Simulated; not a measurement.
# What a change of settings does to a run on NbRu

The cell is the one relaxed in the Materials Project (mp-432), not relaxed further here; entries there can be hypothetical. The listed cell was then made from it by scaling, straining or moving an atom.

First run: DFT, r2SCAN, all-electron LAPW, scalar-relativistic.

Command: `dft run input.yaml --threads 1 --pin off --max-ram 2048MiB --backend cpu --events-out ev --progress --plain --runs-dir out` The run took 95 s on 1 thread of Arm Neoverse V1, on a shared host, peak memory 0.98 GiB.

```yaml
crystal:
  lattice:
    - [3.1133600606, 0.0, 0.0]
    - [0.0, 3.1133600606, 0.0]
    - [0.0, 0.0, 3.492191913]
  atoms:
    - { symbol: Nb, position: [0.0, 0.0, 0.0] }
    - { symbol: Ru, position: [0.5, 0.5, 0.5] }
kpoints:
  mp_grid: { grid: [13, 13, 12] }
scf:
  occupations: { method: fermi_dirac, width: 0.03 }
hamiltonian:
  xc: r2scan
  pseudopotentials: { kind: all_electron, lapw: { basis_error: 0.00025 } }
output:
  forces: true
  stress: true
  eigenvalues: true
```

Result: converged; pressure -15.11 GPa; 10 SCF iterations.

Spin polarisation is left out, and whether a magnetic state lies lower isn't shown here.

A second input differs as follows:

```diff
@@ -10,5 +10,5 @@
   mp_grid: { grid: [13, 13, 12] }
 scf:
-  occupations: { method: fermi_dirac, width: 0.03 }
+  max_iter: 75
 hamiltonian:
   xc: r2scan
```

Question: What is wrong with it, and what does the program do?

Answer: The fault is no occupation method. The run refused before any iteration. The log ends:
```
Error: YAML parse error: `scf.occupations.method` is required: fixed only where the cell keeps a band gap throughout the run, explicit beside scf.occupations.values (under evaluate: without them), else a smearing such as fermi_dirac (scf.occupations.width is optional; its entry in the input reference gives the default)
```
